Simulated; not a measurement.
# MnI2 (P-3m1) under compression and expansion

```yaml
crystal:
  lattice:
    - [4.16000, 0.00000, 0.00000]
    - [-2.08000, 3.60267, 0.00000]
    - [0.00000, 0.00000, 6.82000]
  atoms:
    - { symbol: Mn, position: [0.00000, 0.00000, 0.00000] }
    - { symbol: I, position: [0.33333, 0.66667, 0.25000] }
    - { symbol: I, position: [0.66667, 0.33333, 0.75000] }
```

The reference geometry is a structure as deposited in COD (the entry's cell lengths or inner coordinates differ somewhat from later room-temperature determinations); nothing is relaxed.

Settings: LDA, 9×9×5 k mesh, Fermi–Dirac smearing of 0.05 eV. PAW means the program on its default frozen-core files; LAPW is all-electron LAPW. Site moments are integrated in spheres about the atoms, whose radii differ between the methods. Start moments of the first PAW run (μB): Mn1 4.

The cell shown is scaled evenly to other volumes, and every spin-polarised run starts from the same moments.

```json
{"V/V₀": "0.66", "Å³/atom": "22.49", "M PAW (μB/cell)": "2.78", "M LAPW (μB/cell)": "–", "largest site moment, PAW (μB)": "2.53", "P PAW (GPa)": "?", "P LAPW (GPa)": "–", "F − F(unpolarised), PAW (meV/atom)": "-82"}
{"V/V₀": "0.74", "Å³/atom": "25.21", "M PAW (μB/cell)": "4.58", "M LAPW (μB/cell)": "4.58", "largest site moment, PAW (μB)": "3.90", "P PAW (GPa)": "8.8", "P LAPW (GPa)": "8.8", "F − F(unpolarised), PAW (meV/atom)": "?"}
{"V/V₀": "0.8", "Å³/atom": "27.26", "M PAW (μB/cell)": "4.92", "M LAPW (μB/cell)": "–", "largest site moment, PAW (μB)": "4.18", "P PAW (GPa)": "4.9", "P LAPW (GPa)": "–", "F − F(unpolarised), PAW (meV/atom)": "-405"}
{"V/V₀": "0.86", "Å³/atom": "29.30", "M PAW (μB/cell)": "5.00", "M LAPW (μB/cell)": "5.00", "largest site moment, PAW (μB)": "4.30", "P PAW (GPa)": "1.2", "P LAPW (GPa)": "1.2", "F − F(unpolarised), PAW (meV/atom)": "-550"}
{"V/V₀": "0.92", "Å³/atom": "31.34", "M PAW (μB/cell)": "5.00", "M LAPW (μB/cell)": "–", "largest site moment, PAW (μB)": "4.37", "P PAW (GPa)": "?", "P LAPW (GPa)": "–", "F − F(unpolarised), PAW (meV/atom)": "-673"}
{"V/V₀": "0.96", "Å³/atom": "32.71", "M PAW (μB/cell)": "5.00", "M LAPW (μB/cell)": "–", "largest site moment, PAW (μB)": "4.41", "P PAW (GPa)": "-2.9", "P LAPW (GPa)": "–", "F − F(unpolarised), PAW (meV/atom)": "-744"}
{"V/V₀": "1", "Å³/atom": "34.07", "M PAW (μB/cell)": "5.00", "M LAPW (μB/cell)": "5.00", "largest site moment, PAW (μB)": "4.45", "P PAW (GPa)": "-4.0", "P LAPW (GPa)": "-4.0", "F − F(unpolarised), PAW (meV/atom)": "-807"}
{"V/V₀": "1.04", "Å³/atom": "35.43", "M PAW (μB/cell)": "5.00", "M LAPW (μB/cell)": "–", "largest site moment, PAW (μB)": "4.48", "P PAW (GPa)": "-4.8", "P LAPW (GPa)": "–", "F − F(unpolarised), PAW (meV/atom)": "-864"}
{"V/V₀": "1.1", "Å³/atom": "37.48", "M PAW (μB/cell)": "5.00", "M LAPW (μB/cell)": "–", "largest site moment, PAW (μB)": "4.53", "P PAW (GPa)": "-5.6", "P LAPW (GPa)": "–", "F − F(unpolarised), PAW (meV/atom)": "-937"}
{"V/V₀": "1.25", "Å³/atom": "42.59", "M PAW (μB/cell)": "5.00", "M LAPW (μB/cell)": "5.00", "largest site moment, PAW (μB)": "4.62", "P PAW (GPa)": "-6.6", "P LAPW (GPa)": "-6.6", "F − F(unpolarised), PAW (meV/atom)": "-1076"}
```

Task: Give the missing entry: row "0.74", column "F − F(unpolarised), PAW (meV/atom)".

Result: -244.

Task: Give the missing entry: row "0.92", column "P PAW (GPa)".

Result: -1.6.

Task: Give the missing entry: row "0.66", column "P PAW (GPa)".

Result: 10.3.

The moments survive down to the smallest volume, V/V₀ = 0.66 at 10 GPa, where the largest is 2.53 μB. Between V/V₀ = 0.74 and 0.66 the largest moment drops from 3.90 to 2.53 μB.

Task: Fit a third-order Birch–Murnaghan equation to the PAW pressures of the magnetic runs between 0.85 and 1.11 V₀. What are the zero-pressure volume and bulk modulus?

Result: V = 30.09 Å³/atom (0.883 V₀), B = 42 GPa, B′ = 4.6, with a worst miss of 0.01 GPa. Cell shape and inner coordinates are held, so these aren't the relaxed crystal's values unless symmetry fixes them.

The PAW files were made with PBE; the program remakes their cores once for the run's functional and then keeps them frozen.  The runs typed with the search for lower states off end where their start leads. Spin–orbit coupling is left out although heavy atoms are present. The magnetic state is the one that this cell and start allow. It needn't be the compound's measured order, which may need a larger cell or be absent.

Time and hardware: 24 timed runs behind this (inputs of 3 atoms) needed 3.4 to 48 s of wall time each (median 11 s), on 2 threads of Intel Xeon Platinum 8259CL (Skylake/Cascade Lake). Launch command: `dft run input.yaml --threads 2 --pin off --max-ram 6144MiB --backend cpu --events-out ev --progress --plain --runs-dir out`. The hosts were shared with other jobs. The program was a development build.
